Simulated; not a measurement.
Single sheet of GeSe:

```yaml
crystal:
  lattice:
    - [3.96270, 0.00000, 0.00000]
    - [0.00000, 4.23370, 0.00000]
    - [0.00000, 0.00000, 31.55813]
  periodic: [true, true, false]
  atoms:
    - { symbol: Ge, position: [0.75000, 0.59897, 0.46161] }
    - { symbol: Se, position: [0.25000, 0.01740, 0.45880] }
    - { symbol: Se, position: [0.75000, 0.51740, 0.54120] }
    - { symbol: Ge, position: [0.25000, 0.09897, 0.53839] }
```

These are results of an electronic-structure code, DFT PBE+D3(BJ), scalar-relativistic, plane waves, PAW, not measurements. Plane waves to 420 eV, a k mesh through Γ of 8×6×1 on the computed 8-atom cell and Gaussian smearing (0.02 eV); no spin polarisation. No periodic images along c.

Two copies are stacked at this cell; shifts count in fractions of a and b, turns are about the origin, and heights relax. Binding counts from two free sheets, negative where bound; one atom of each layer keeps its place in the plane.

Task: Order the stackings from most to least strongly bound.
A. Upper layer turned by 180 degrees and shifted by (0.5, 0.5)
B. Upper layer shifted by (0.5, 0.5)
C. Upper layer shifted by (0, 0)
D. Upper layer turned by 180 degrees and shifted by (0, 0.5)
E. Upper layer turned by 180 degrees and shifted by (0, 0)
F. Upper layer turned by 180 degrees and shifted by (0.5, 0)
G. Upper layer shifted by (0, 0.5)
H. Upper layer shifted by (0.5, 0)

Result: A (-31.2 meV/Å²), H (-31.0 meV/Å²), C (-29.6 meV/Å²), G (-29.0 meV/Å²), E (-28.5 meV/Å²), F (-26.5 meV/Å²), D (-23.2 meV/Å²), B (-20.7 meV/Å²).

An atom lies near a switch of its D3 coefficient C6 between reference coordination numbers, so the dispersion energy changes steeply there and can make or shift the minimum.

Wall time of the runs, where recorded: PBE+D3(BJ) relaxation (8 runs, 8 atoms), 86 s to 1.8 min each on 4 threads; PBE+D3(BJ) cell relaxation (2 runs, 4 to 8 atoms), 63 s to 4.3 min each on 2 threads. They ran on various AMD EPYC and Intel Xeon processors. Launch command of the longest: `dft run input.yaml --threads 2 --pin off --max-ram 5120MiB --backend cpu --events-out ev --progress --plain --runs-dir out`. Each time covers all that its run computed. The hosts were shared with other jobs. The program was a development build.
